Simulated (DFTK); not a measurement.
# NbC (Niobocarbide) under changes of volume

One of the cells (11.158 Å³/atom); the others are scaled copies at fixed shape and fractional positions:

```
Nb C
1.0
     0.00000    2.23455    2.23455
     2.23455    0.00000    2.23455
     2.23455    2.23455    0.00000
Nb C
1 1
Direct
  0.00000 0.00000 0.00000
  0.50000 0.50000 0.50000
```

- Program: DFTK 0.8.2
- Functional: PBEsol
- Potentials or basis: dojo.nc.sr.pbesol.v0_4_1.standard.upf (PBEsol)
- Cutoff: 1116 eV
- k mesh: 10 × 10 × 10
- Occupations: fermi-dirac, width 0.05 eV
- Spin: no spin polarisation

```csv
volume (Å³/atom),energy over the lowest point (meV/atom),pressure (GPa)
10.488,27.82,17.7
10.711,8.67,9.8
10.934,0.00,2.6
11.158,0.78,-3.8
11.381,10.05,-9.6
11.604,?,?
11.827,50.75,-19.5
```

**Question.** What does the run at 11.604 Å³/atom give?

**Answer.** Energy over the lowest point 26.96 meV/atom; pressure -14.8 GPa.

Worked out: A Birch-Murnaghan fit of order 3 (a polynomial in V^(-2/3)) to the other rows has its minimum at 11.03 Å³/atom with B0 = V·E''(V) = 320 GPa and B' = 4.2. It gives 26.96 meV/atom at 11.604 Å³/atom, against the run's 26.96, and -dE/dV = -14.7 GPa, against -14.8.

Energies are extrapolated to zero smearing.

Timing: 7 timed runs behind this (PBEsol single point; inputs of 2 atoms) took 36 to 44 s of wall time each (median 41 s), on one thread of Intel Xeon Platinum 8375C (Ice Lake). Launch command: `julia --threads=1 run.jl`. The hosts were shared with other jobs.
